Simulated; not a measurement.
Input and command of a plane-wave DFT calculation:

```yaml
crystal:
  lattice:
    - [3.2493987239, 0.0, 0.0]
    - [-1.6246993619, 2.8140618419, 0.0]
    - [0.0, 0.0, 5.2038]
  atoms:
    - { symbol: Zn, position: [0.3333333333, 0.6666666667, 0.0] }
    - { symbol: Zn, position: [0.6666666667, 0.3333333333, 0.5] }
    - { symbol: O, position: [0.3333333333, 0.6666666667, 0.338862366] }
    - { symbol: O, position: [0.6666666667, 0.3333333333, 0.8821] }
basis:
  ecutwfc: 420
kpoints:
  mp_grid: { grid: [12, 12, 6] }
hamiltonian:
  xc: lda
scf:
  occupations: { method: gaussian, width: 0.05 }
output:
  forces: true
  stress: true
  eigenvalues: true
  write_density: true
  write_potential: true
  elf: true
  volumetric_format: npy
```

```bash
dft run input.yaml --threads 1 --pin off --max-ram 2560MiB --backend cpu --events-out ev --progress --plain --runs-dir out
```

Processor: Intel(R) Xeon(R) Platinum 8259CL CPU @ 2.50GHz (Skylake/Cascade Lake), 1 thread, on a host shared with other jobs.

How long does it run, and how much memory does it take?

About 13 s on 1 thread of Intel(R) Xeon(R) Platinum 8259CL CPU @ 2.50GHz (Skylake/Cascade Lake), on a shared host, peak memory 0.44 GiB. It solves 22 bands at 100 k points (the mesh reduced by the symmetry that the task leaves, which can be less than the crystal's) with about 941 plane waves, in 8 SCF iterations.
